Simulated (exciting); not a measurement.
The system is SiRu.

```
CELL_PARAMETERS angstrom
2.91612 0.00000 0.00000
0.00000 2.91612 0.00000
0.00000 0.00000 2.91612
ATOMIC_POSITIONS crystal
Ru 0.00000 0.00000 0.00000
Si 0.50000 0.50000 0.50000
```

The cell comes from a database or a generator and needn't be the stable form of this composition.

| Property | Result |
| --- | --- |
| Program | exciting sodium |
| Task | single point |
| Functional | PBE |
| Potentials or basis | all-electron LAPW+lo, shipped species files, valence relativity iora* |
| rgkmax | 7.8 |
| k mesh | 9 × 9 × 9 |
| Occupations | fermi-dirac, width 0.05 eV |
| Spin | no spin polarisation |
| gmaxvr (cutoff of density and potential) | 14 1/bohr |
| lmaxapw (and lmaxmat) | 10 |
| lmaxvr | 8 |
| nempty | 14 |
| Valence relativity | iora* |
| epsengy | 1e-05 Ha |
| epspot | 1e-05 Ha |
| maxscl | 60 |
| Muffin-tin radii | Ru 2.3, Si 2.0 bohr |

On this cell: largest force zero by symmetry; band gap on the k mesh none (metal or under the smearing width).

The same run follows on a disturbed copy (atoms moved at random, drawn with an rms of 0.05 Å):

```
Ru Si
1.0
     2.91612    0.00000    0.00000
     0.00000    2.91612    0.00000
     0.00000    0.00000    2.91612
Ru Si
1 1
Direct
  0.99324 0.98727 0.99249
  0.49619 0.51272 0.50974
```

**Question.** What does the disturbed cell give?

**Answer.** The energy (extrapolated to zero smearing) moves by +10.4 meV/atom; largest force 0.472 eV/Å; band gap on the k mesh none (metal or under the smearing width).

Forces in eV/Å, atoms in the order of the input:
```
Ru   0.046  0.388  0.265
Si  -0.046 -0.388 -0.265
```

Caveats: the free energy is that total less TS from the occupations.

Of two timed runs behind this (PBE single point; inputs of 2 atoms), the shorter needed 22 s of wall time and the longer 3.7 min, on one thread of Intel Xeon 6975P-C (Granite Rapids). Launch command: `OMP_NUM_THREADS=1 exciting_smp`. The hosts were shared with other jobs.
